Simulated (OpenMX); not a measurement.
# MgTe (P6_3mc) in OpenMX: further runs

The runs below take MgTe through single point, with PBE, PBE+D3, PBE+D3(BJ), PBE+D4.

Program: OpenMX 3.8.5. These are calculated values, not measurements. Logs are shortened: lines on timing, memory, paths and dates and some standing lists are left out, and cuts for length are marked.

**1. The structure**

Symmetry: P6_3mc, No. 186, hexagonal system. Conventional cell: a = 4.520 Å, b = 4.520 Å, c = 7.330 Å, α = 90.00°, β = 90.00°, γ = 120.00°. Te (site symmetry 3m) has 4 Mg at 2.74 to 2.82 Å as nearest neighbours. Mg (site symmetry 3m) has 4 Te at 2.74 to 2.82 Å as nearest neighbours.

**2. Single point, PBE**

The input, run.py:

```python
from ase.io import read
from ase.calculators.openmx import OpenMX

atoms = read('MgTe.xyz')

def calculator():
    omx = OpenMX(
        label='MgTe',
        command='openmx',
        nohup=True,
        xc='GGA-PBE',
        kpts=(5, 5, 3),
        system_currentdirectory='./',
        data_path='./DFT_DATA13',
        level_of_fileout=0,
        definition_of_atomic_species=[['Te', 'Te7.0-s3p2d2f1', 'Te_PBE13'], ['Mg', 'Mg7.0-s3p2d1', 'Mg_PBE13']],
        atoms_speciesandcoordinates_unit='Ang',
        atoms_speciesandcoordinates=[['1', 'Te', '0', '0', '0', 8.0, 8.0], ['2', 'Te', '0', '0', '0', 8.0, 8.0], ['3', 'Mg', '0', '0', '0', 4.0, 4.0], ['4', 'Mg', '0', '0', '0', 4.0, 4.0]],
        scf_spinpolarization='off',
        scf_electronictemperature=580.226,
        scf_energycutoff=500.0,
        scf_maxiter=100,
        scf_eigenvaluesolver='band',
        scf_mixing_type='rmm-diisk',
        scf_init_mixing_weight=0.05,
        scf_min_mixing_weight=0.001,
        scf_max_mixing_weight=0.3,
        scf_mixing_history=25,
        scf_mixing_startpulay=8,
        scf_criterion=1e-08,
    )
    return omx

atoms.calc = calculator()
print('stress_eV_A3', atoms.get_stress().round(8).tolist())
print('forces_eV_A', atoms.get_forces().round(6).tolist())
print('energy_eV', round(atoms.get_potential_energy(), 6))
```

The input, MgTe.xyz:

```xyz
4
Lattice="4.5200000000 0.0000000000 0.0000000000 -2.2600000000 3.9144348251 0.0000000000 0.0000000000 0.0000000000 7.3300000000" Properties=species:S:1:pos:R:3 pbc="T T T"
Te     2.2600000002      1.3048116082      6.4870500000
Te    -0.0000000002      2.6096232169      2.8220500000
Mg     2.2600000002      1.3048116082      3.6650000000
Mg    -0.0000000002      2.6096232169      0.0000000000
```

Potentials or basis: OpenMX 2013 PBE set, Te7.0-s3p2d2f1, Mg7.0-s3p2d1, grid cutoff 500 Ry.

Started as:

```console
$ python run.py > run.log
```

The log of the run:

```text
Required cutoff energy (Ryd) for 3D-grids = 500.0000
      Used cutoff energy (Ryd) for 3D-grids = 525.9585, 525.9585, 494.0220
  Num. of grids of a-, b-, and c-axes = 54, 54, 98

  Num.Grid1.    54
  Num.Grid2.    54
  Num.Grid3.    98

  Cell_Volume =    875.201358846339 (Bohr^3)
  GridVol     =      0.003062628982 (Bohr^3)
  Cell vectors (bohr) of the grid cell (gtv)
    gtv_a =  0.158177064229,  0.000000000000,  0.000000000000
    gtv_b = -0.079088532115,  0.136985355918,  0.000000000000
    gtv_c =  0.000000000000,  0.000000000000,  0.141343790778
    |gtv_a| =  0.158177064229
    |gtv_b| =  0.158177064229
    |gtv_c| =  0.141343790778

***********************************************************

***********************************************************
                  SCF history at MD= 1
***********************************************************

   SCF=   1  NormRD=  1.000000000000  Uele= -55.774664600877
   SCF=   2  NormRD=  1.046371300318  Uele= -55.743419153005
   SCF=   3  NormRD=  1.018952530176  Uele= -55.735436693183
   SCF=   4  NormRD=  0.687850977456  Uele= -55.640268412665
   SCF=   5  NormRD=  0.473285857900  Uele= -55.606473016990
   SCF=   6  NormRD=  0.331170499258  Uele= -55.602008283017
   SCF=   7  NormRD=  0.234900629447  Uele= -55.610112306289
   SCF=   8  NormRD=  0.168360326799  Uele= -55.622381751543
   SCF=   9  NormRD=  0.015613154609  Uele= -55.681158468721
   SCF=  10  NormRD=  0.002894758991  Uele= -55.684612572602
   SCF=  11  NormRD=  0.000169765209  Uele= -55.683975089510
   SCF=  12  NormRD=  0.000006688524  Uele= -55.683874117993
   SCF=  13  NormRD=  0.000002820466  Uele= -55.683872367413
   SCF=  14  NormRD=  0.000000161326  Uele= -55.683871838895
   SCF=  15  NormRD=  0.000000017104  Uele= -55.683872029066
   SCF=  16  NormRD=  0.000000002056  Uele= -55.683872020682

***********************************************************
        Total energy (Hartree) at MD = 1
***********************************************************

  Uele.        -55.683872020682

  Ukin.        203.274796322471
  UH0.       -1630.454855642514
  UH1.           0.022470841147
  Una.        -144.975056339196
  Unl.         -67.945461414417
  Uxc0.        -25.384578609457
  Uxc1.        -25.384578609457
  Ucore.      1414.088251855603
  Uhub.          0.000000000000
  Ucs.           0.000000000000
  Uzs.           0.000000000000
[... 208 lines left out ...]
   sum over m      0.000399763  0.000399763   0.000799526   0.000000000
  s           2   -0.002908671 -0.002908671  -0.005817342   0.000000000
   sum over m     -0.002908671 -0.002908671  -0.005817342   0.000000000
   sum over m+mul  0.914543619  0.914543619   1.829087238   0.000000000
  px          0    0.732095368  0.732095368   1.464190735   0.000000000
  py          0    0.732443081  0.732443081   1.464886163   0.000000000
  pz          0    0.740154482  0.740154482   1.480308965   0.000000000
   sum over m      2.204692931  2.204692931   4.409385863   0.000000000
  px          1   -0.001160514 -0.001160514  -0.002321029   0.000000000
  py          1   -0.001155267 -0.001155267  -0.002310533   0.000000000
  pz          1   -0.001137879 -0.001137879  -0.002275757   0.000000000
   sum over m     -0.003453659 -0.003453659  -0.006907319   0.000000000
   sum over m+mul  2.201239272  2.201239272   4.402478544   0.000000000
  d3z^2-r^2   0    1.000027447  1.000027447   2.000054894   0.000000000
  dx^2-y^2    0    1.000051241  1.000051241   2.000102482   0.000000000
  dxy         0    1.000068241  1.000068241   2.000136481   0.000000000
  dxz         0    1.000065625  1.000065625   2.000131251   0.000000000
  dyz         0    1.000064474  1.000064474   2.000128948   0.000000000
   sum over m      5.000277028  5.000277028  10.000554056   0.000000000
  d3z^2-r^2   1    0.012263043  0.012263043   0.024526086   0.000000000
  dx^2-y^2    1    0.010899769  0.010899769   0.021799538   0.000000000
  dxy         1    0.010889319  0.010889319   0.021778637   0.000000000
  dxz         1    0.010032464  0.010032464   0.020064927   0.000000000
  dyz         1    0.010035559  0.010035559   0.020071119   0.000000000
   sum over m      0.054120154  0.054120154   0.108240307   0.000000000
   sum over m+mul  5.054397181  5.054397181  10.108794363   0.000000000
  f5z^2-3r^2  0   -0.000346243 -0.000346243  -0.000692486   0.000000000
  f5xz^2-xr^2 0   -0.001186231 -0.001186231  -0.002372462   0.000000000
  f5yz^2-yr^2 0   -0.001185559 -0.001185559  -0.002371118   0.000000000
  fzx^2-zy^2  0    0.000180790  0.000180790   0.000361580   0.000000000
  fxyz        0    0.000176554  0.000176554   0.000353108   0.000000000
  fx^3-3*xy^2 0   -0.001594168 -0.001594168  -0.003188335   0.000000000
  f3yx^2-y^3  0   -0.000522423 -0.000522423  -0.001044847   0.000000000
   sum over m     -0.004477280 -0.004477280  -0.008954561   0.000000000
   sum over m+mul -0.004477280 -0.004477280  -0.008954561   0.000000000

    3   Mg          Up spin      Down spin     Sum           Diff
            multiple
  s           0    0.282056727  0.282056727   0.564113455   0.000000000
   sum over m      0.282056727  0.282056727   0.564113455   0.000000000
  s           1    0.000171608  0.000171608   0.000343216   0.000000000
   sum over m      0.000171608  0.000171608   0.000343216   0.000000000
  s           2   -0.002089496 -0.002089496  -0.004178993   0.000000000
   sum over m     -0.002089496 -0.002089496  -0.004178993   0.000000000
   sum over m+mul  0.280138839  0.280138839   0.560277678   0.000000000
  px          0    0.999866300  0.999866300   1.999732601   0.000000000
  py          0    0.999845557  0.999845557   1.999691114   0.000000000
  pz          0    0.999865188  0.999865188   1.999730375   0.000000000
   sum over m      2.999577045  2.999577045   5.999154090   0.000000000
  px          1    0.126301158  0.126301158   0.252602315   0.000000000
[... 24 lines left out ...]
   sum over m      2.999577045  2.999577045   5.999154090   0.000000000
  px          1    0.126301157  0.126301157   0.252602315   0.000000000
  py          1    0.126349789  0.126349789   0.252699578   0.000000000
  pz          1    0.120342009  0.120342009   0.240684018   0.000000000
   sum over m      0.372992955  0.372992955   0.745985911   0.000000000
   sum over m+mul  3.372570000  3.372570000   6.745140000   0.000000000
  d3z^2-r^2   0    0.045568897  0.045568897   0.091137794   0.000000000
  dx^2-y^2    0    0.038896232  0.038896232   0.077792465   0.000000000
  dxy         0    0.038990233  0.038990233   0.077980467   0.000000000
  dxz         0    0.029063002  0.029063002   0.058126004   0.000000000
  dyz         0    0.029070004  0.029070004   0.058140008   0.000000000
   sum over m      0.181588369  0.181588369   0.363176738   0.000000000
   sum over m+mul  0.181588369  0.181588369   0.363176738   0.000000000

***********************************************************
       xyz-coordinates (Ang) and forces (Hartree/Bohr)
***********************************************************

<coordinates.forces
  4
    1    Te     2.26000   1.30481   6.48705   0.000047616297 -0.000074420368 -0.005109776878
    2    Te    -0.00000   2.60962   2.82205  -0.000047616424  0.000074420193 -0.005109776826
    3    Mg     2.26000   1.30481   3.66500   0.000041042015 -0.000070547635  0.005627949077
    4    Mg    -0.00000   2.60962   0.00000  -0.000041041888  0.000070547810  0.005627949046
coordinates.forces>

***********************************************************
       Fractional coordinates of the final structure
***********************************************************

     1     Te     0.66666666668963   0.33333333329076   0.88500000000000
     2     Te     0.33333333331037   0.66666666670924   0.38500000000000
     3     Mg     0.66666666668963   0.33333333329076   0.50000000000000
     4     Mg     0.33333333331037   0.66666666670924   0.00000000000000
```

MgTe.dat:

```text
System.CurrentDirectory        ./
System.Name        MgTe
DATA.PATH        ./DFT_DATA13
level.of.fileout        0
Species.Number        2
<Definition.of.Atomic.Species
    Te  Te7.0-s3p2d2f1  Te_PBE13
    Mg  Mg7.0-s3p2d1  Mg_PBE13
Definition.of.Atomic.Species>

Atoms.Number        4
Atoms.SpeciesAndCoordinates.Unit        Ang
<Atoms.SpeciesAndCoordinates
    1  Te  2.2600000002  1.3048116082  6.48705  8.0  8.0
    2  Te  -2e-10  2.6096232169  2.82205  8.0  8.0
    3  Mg  2.2600000002  1.3048116082  3.665  4.0  4.0
    4  Mg  -2e-10  2.6096232169  0.0  4.0  4.0
Atoms.SpeciesAndCoordinates>

Atoms.UnitVectors.Unit        Ang
<Atoms.UnitVectors
    4.52  0.0  0.0
    -2.26  3.9144348251  0.0
    0.0  0.0  7.33
Atoms.UnitVectors>

scf.Kgrid        5 5 3
scf.maxIter        100
scf.Mixing.History        25
scf.Mixing.StartPulay        8
scf.ElectronicTemperature        580.226
scf.energycutoff        500
scf.Init.Mixing.Weight        0.05
scf.Min.Mixing.Weight        0.001
scf.Max.Mixing.Weight        0.3
scf.criterion        1e-08
scf.XcType        GGA-PBE
scf.EigenvalueSolver        band
scf.Mixing.Type        rmm-diisk
scf.stress.tensor        On
```

Run time: 3.9 min. Hardware: 1 thread of Intel Xeon Platinum 8375C at 2.90GHz (Ice Lake), shared host; peak memory 1.4 GiB.

Results:

- Free energy: -7530.9964 eV
- Pressure: 3.2 GPa
- Largest force: 0.289 eV/Å
- Band gap on the k mesh: 2.92 eV, direct
- Mulliken charges: Te -0.33; Mg +0.33 e

Forces in eV/Å, atoms in the order of the input:
```
Te   0.002 -0.004 -0.263
Te  -0.002  0.004 -0.263
Mg   0.002 -0.004  0.289
Mg  -0.002  0.004  0.289
```

Caveat: Mulliken charges move with the basis; spin-orbit coupling is left out, which moves the levels of the heavy elements; an odd mesh through Γ misses points on the zone boundary, where band edges often lie; the basis of atomic orbitals isn't converged, which shifts pressures, moduli and gaps.

**3. Single point, PBE+D3**

run.py, as its differences from that of step 2:

```diff
@@ -2,2 +2,4 @@
 from ase.calculators.openmx import OpenMX
+from ase.calculators.mixing import SumCalculator
+from dftd3.ase import DFTD3
 
@@ -31,3 +33,3 @@
     )
-    return omx
+    return SumCalculator([omx, DFTD3(method='pbe', damping='d3zero')])
 
@@ -37 +39,2 @@
 print('energy_eV', round(atoms.get_potential_energy(), 6))
+print('dispersion_eV', round(atoms.calc.mixer.calcs[1].get_potential_energy(atoms), 6))
```

MgTe.xyz is that of step 2.

Potentials or basis: OpenMX 2013 PBE set, Te7.0-s3p2d2f1, Mg7.0-s3p2d1, grid cutoff 500 Ry.

Started as:

```console
$ python run.py > run.log
```

The log of the run:

```text
Required cutoff energy (Ryd) for 3D-grids = 500.0000
      Used cutoff energy (Ryd) for 3D-grids = 525.9585, 525.9585, 494.0220
  Num. of grids of a-, b-, and c-axes = 54, 54, 98

  Num.Grid1.    54
  Num.Grid2.    54
  Num.Grid3.    98

  Cell_Volume =    875.201358846339 (Bohr^3)
  GridVol     =      0.003062628982 (Bohr^3)
  Cell vectors (bohr) of the grid cell (gtv)
    gtv_a =  0.158177064229,  0.000000000000,  0.000000000000
    gtv_b = -0.079088532115,  0.136985355918,  0.000000000000
    gtv_c =  0.000000000000,  0.000000000000,  0.141343790778
    |gtv_a| =  0.158177064229
    |gtv_b| =  0.158177064229
    |gtv_c| =  0.141343790778

***********************************************************
[... 322 lines left out ...]
  px          1    0.126301157  0.126301157   0.252602315   0.000000000
  py          1    0.126349789  0.126349789   0.252699578   0.000000000
  pz          1    0.120342009  0.120342009   0.240684018   0.000000000
   sum over m      0.372992955  0.372992955   0.745985911   0.000000000
   sum over m+mul  3.372570000  3.372570000   6.745140000   0.000000000
  d3z^2-r^2   0    0.045568897  0.045568897   0.091137794   0.000000000
  dx^2-y^2    0    0.038896232  0.038896232   0.077792465   0.000000000
  dxy         0    0.038990233  0.038990233   0.077980467   0.000000000
  dxz         0    0.029063002  0.029063002   0.058126004   0.000000000
  dyz         0    0.029070004  0.029070004   0.058140008   0.000000000
   sum over m      0.181588369  0.181588369   0.363176738   0.000000000
   sum over m+mul  0.181588369  0.181588369   0.363176738   0.000000000

***********************************************************
       xyz-coordinates (Ang) and forces (Hartree/Bohr)
***********************************************************

<coordinates.forces
  4
    1    Te     2.26000   1.30481   6.48705   0.000047616297 -0.000074420368 -0.005109776878
    2    Te    -0.00000   2.60962   2.82205  -0.000047616424  0.000074420193 -0.005109776826
    3    Mg     2.26000   1.30481   3.66500   0.000041042015 -0.000070547635  0.005627949077
    4    Mg    -0.00000   2.60962   0.00000  -0.000041041888  0.000070547810  0.005627949046
coordinates.forces>

***********************************************************
       Fractional coordinates of the final structure
***********************************************************

     1     Te     0.66666666668963   0.33333333329076   0.88500000000000
     2     Te     0.33333333331037   0.66666666670924   0.38500000000000
     3     Mg     0.66666666668963   0.33333333329076   0.50000000000000
     4     Mg     0.33333333331037   0.66666666670924   0.00000000000000
```

MgTe.dat:

```text
System.CurrentDirectory        ./
System.Name        MgTe
DATA.PATH        ./DFT_DATA13
level.of.fileout        0
Species.Number        2
<Definition.of.Atomic.Species
    Te  Te7.0-s3p2d2f1  Te_PBE13
    Mg  Mg7.0-s3p2d1  Mg_PBE13
Definition.of.Atomic.Species>

Atoms.Number        4
Atoms.SpeciesAndCoordinates.Unit        Ang
<Atoms.SpeciesAndCoordinates
    1  Te  2.2600000002  1.3048116082  6.48705  8.0  8.0
    2  Te  -2e-10  2.6096232169  2.82205  8.0  8.0
    3  Mg  2.2600000002  1.3048116082  3.665  4.0  4.0
    4  Mg  -2e-10  2.6096232169  0.0  4.0  4.0
Atoms.SpeciesAndCoordinates>

Atoms.UnitVectors.Unit        Ang
<Atoms.UnitVectors
    4.52  0.0  0.0
    -2.26  3.9144348251  0.0
    0.0  0.0  7.33
Atoms.UnitVectors>

scf.Kgrid        5 5 3
scf.maxIter        100
scf.Mixing.History        25
scf.Mixing.StartPulay        8
scf.ElectronicTemperature        580.226
scf.energycutoff        500
scf.Init.Mixing.Weight        0.05
scf.Min.Mixing.Weight        0.001
scf.Max.Mixing.Weight        0.3
scf.criterion        1e-08
scf.XcType        GGA-PBE
scf.EigenvalueSolver        band
scf.Mixing.Type        rmm-diisk
scf.stress.tensor        On
```

It took 3.5 min on 1 thread of Intel Xeon Platinum 8375C at 2.90GHz (Ice Lake), shared host; peak memory 1.4 GiB.

Results:

```
Free energy                : -7531.9307 eV
Pressure                   : 1.7 GPa
Largest force              : 0.285 eV/Å
Band gap on the k mesh     : 2.92 eV, direct
Mulliken charges           : Te -0.33; Mg +0.33 e
Dispersion energy per atom : -0.234 eV
```

Forces in eV/Å, atoms in the order of the input:
```
Te   0.002 -0.004 -0.258
Te  -0.002  0.004 -0.258
Mg   0.002 -0.004  0.285
Mg  -0.002  0.004  0.285
```

Levels at points of the mesh, in eV from the valence-band top:
```tsv
k point	band 21	band 22	band 23	band 24	band 25	band 26	band 27	band 28
(0.00, 0.00, 0.00)	-0.67	-0.14	-0.14	0.00	2.92	2.96	5.33	5.34
```

Caveat: Mulliken charges move with the basis; spin-orbit coupling is left out, which moves the levels of the heavy elements; an odd mesh through Γ misses points on the zone boundary, where band edges often lie; the basis of atomic orbitals isn't converged, which shifts pressures, moduli and gaps.

(Continued in part 2 of 2.)
